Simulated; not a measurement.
Si: the effect of functional

Crystal: Si.

```
Si
1.0
     3.88174    0.00000    0.00000
    -1.94087    3.36168    0.00000
     0.00000    0.00000    6.41596
Si
4
Direct
  0.66667 0.33333 0.93699
  0.33333 0.66667 0.43699
  0.66667 0.33333 0.56301
  0.33333 0.66667 0.06301
```

This isn't the form of Si at room conditions, which is diamond.

The cell isn't the ideal one: volume scaled by 1.04.

Alike in all runs:

```yaml
Program: an electronic-structure code
Task: single point
Potentials_or_basis: all-electron LAPW, scalar-relativistic
Basis_error_allowed: 0.002 eV/atom
k_mesh: 8 × 8 × 4
Occupations: fermi-dirac, width 0.05 eV
Spin: no spin polarisation
```

| functional | cutoff | gap on the mesh (eV) | pressure (GPa) | largest force (eV/Å) |
| --- | --- | --- | --- | --- |
| LDA | 189 eV (chosen from the basis error) | ? | ? | ? |
| PBEsol | 189 eV (chosen from the basis error) | 0.39 | -3.8 | 0.02 |
| r2SCAN | 188 eV (chosen from the basis error) | 0.68 | -3.3 | 0.02 |

Task: What does the run with functional LDA give?

Result: gap on the mesh 0.39 eV; pressure -5.2 GPa; largest force 0.03 eV/Å.

A k mesh can miss the band edges.

Wall time of the runs with 4 atoms in the input: LDA single point, 1.6 s; PBEsol single point, 1.7 s; r2SCAN single point, 2 s. They ran on 2 threads of AMD EPYC 9R45 (Zen 5). The times give a sense of scale, and aren't a controlled comparison. The hosts were shared with other jobs. The program was a development build.
